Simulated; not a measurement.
The system is NiI2.

```
CELL_PARAMETERS angstrom
1.94600 1.12352 6.54467
-1.94600 1.12352 6.54467
0.00000 -2.24705 6.54467
ATOMIC_POSITIONS crystal
I 0.75000 0.75000 0.75000
I 0.25000 0.25000 0.25000
Ni 0.00000 0.00000 0.00000
```

- Program: an electronic-structure code
- Task: single point
- Functional: PBE
- Potentials or basis: all-electron LAPW, scalar-relativistic
- Cutoff: 243 eV (chosen from the basis error)
- Basis error allowed: 0.001 eV/atom
- k mesh: 8 × 8 × 8
- Occupations: fermi-dirac, width 0.05 eV
- Spin: collinear spin, ferromagnetic start
- Starting moments: [0.0, 0.0, 1.0] μB

On this cell: pressure -0.2 GPa; largest force 0.800 eV/Å; net moment 1.96 μB per cell; site moments I +0.26; Ni +1.27 μB; band gap on the k mesh none (metal or under the smearing width).

The same run follows on a disturbed copy (atoms moved at random, drawn with an rms of 0.05 Å):

```
CELL_PARAMETERS angstrom
1.94600 1.12352 6.54467
-1.94600 1.12352 6.54467
0.00000 -2.24705 6.54467
ATOMIC_POSITIONS crystal
I 0.75452 0.75215 0.73586
I 0.24329 0.25669 0.24939
Ni 0.99030 0.01025 0.99722
```

Q: What does the disturbed cell give?

A: The energy (extrapolated to zero smearing) moves by -10.0 meV/atom; pressure 0.2 GPa; largest force 0.687 eV/Å; net moment 1.97 μB per cell; site moments I +0.26; Ni +1.27 μB; band gap on the k mesh none (metal or under the smearing width).

Forces in eV/Å, atoms in the order of the input:
```
I   -0.069 -0.056 -0.633
I   -0.014  0.013  0.687
Ni   0.084  0.043 -0.054
```

Stress tensor (GPa, compression positive):
```
 0.86 -0.02 -0.13
-0.02  0.92 -0.16
-0.13 -0.16 -1.24
```

Caveats: semilocal functionals often make such compounds metallic where correlation or magnetic order opens a gap, which also shifts bond lengths.

Run times: of two timed runs behind this (PBE single point; inputs of 3 atoms), the shorter took 52 s of wall time and the longer 5.9 min, on 4 threads of Intel Xeon at 2.7 GHz. Launch command: `dft run input.yaml --threads 4 --pin off --max-ram 12288MiB --backend cpu --events-out ev --progress --plain --runs-dir out`. The hosts were shared, so the times are rough. The program was a development build.
